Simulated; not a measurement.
Here is a calculation.

The input input.yaml:

```yaml
crystal:
  lattice:
    - [4.684, -1.698, 0.0]
    - [4.684, 1.698, 0.0]
    - [-3.8309299028, 0.0, 6.79325968]
  atoms:
    - { symbol: Nb, position: [0.8426, 0.8426, 0.8035] }
    - { symbol: Nb, position: [0.1574, 0.1574, 0.1965] }
    - { symbol: As, position: [0.14, 0.14, 0.528] }
    - { symbol: As, position: [0.86, 0.86, 0.472] }
    - { symbol: As, position: [0.5941, 0.5941, 0.8916] }
    - { symbol: As, position: [0.4059, 0.4059, 0.1084] }
hamiltonian:
  xc: pbesol
  pseudopotentials: { kind: paw }
  hubbard: { sites: [{ species: Nb, l: d, u_eff: 8.0 }] }
kpoints:
  mp_grid: { grid: [9, 9, 4] }
scf:
  occupations: { method: fermi_dirac, width: 0.05 }
  n_extra_bands: 15
output:
  forces: true
  stress: true
  eigenvalues: true
  dos: { projected: true, de: 0.05, nscf_kmesh: { grid: [14, 14, 6] } }
  write_density: true
  write_potential: true
  elf: true
  volumetric_format: npy
```

Potentials or basis: built-in PAW.

Launch:

```bash
$ dft run input.yaml --threads 2 --pin off --max-ram 5632MiB --backend cpu --events-out ev --progress --plain --runs-dir out
```

Q: Estimate the pressure.

A: 0.9 GPa.

Q: Estimate the largest force.

A: 0.344 eV/Å.

Q: Predict the band gap on the k mesh.

A: None (metal or under the smearing width).

Q: Predict the density of states at the Fermi level.

A: 0.28 states/eV per cell.

Stress tensor (GPa, compression positive):
```
 1.02  0.00 -2.69
 0.00  1.65  0.00
-2.69  0.00  0.14
```

Caveat: U without spin polarisation on a metal has little footing; the PAW data sets come from PBE, with cores solved anew for the run's functional, which leaves a small shift of forces and pressure; the U is typed as a test and isn't derived for this compound; the density of states is complete only up to the lowest level of the last band computed.

Timing: the run behind this (6 atoms in its input) took 26 s (wall time) on 2 threads of AMD EPYC 9R45 (Zen 5), with a peak memory of 2 GiB. The host was shared, and the program was a development build.
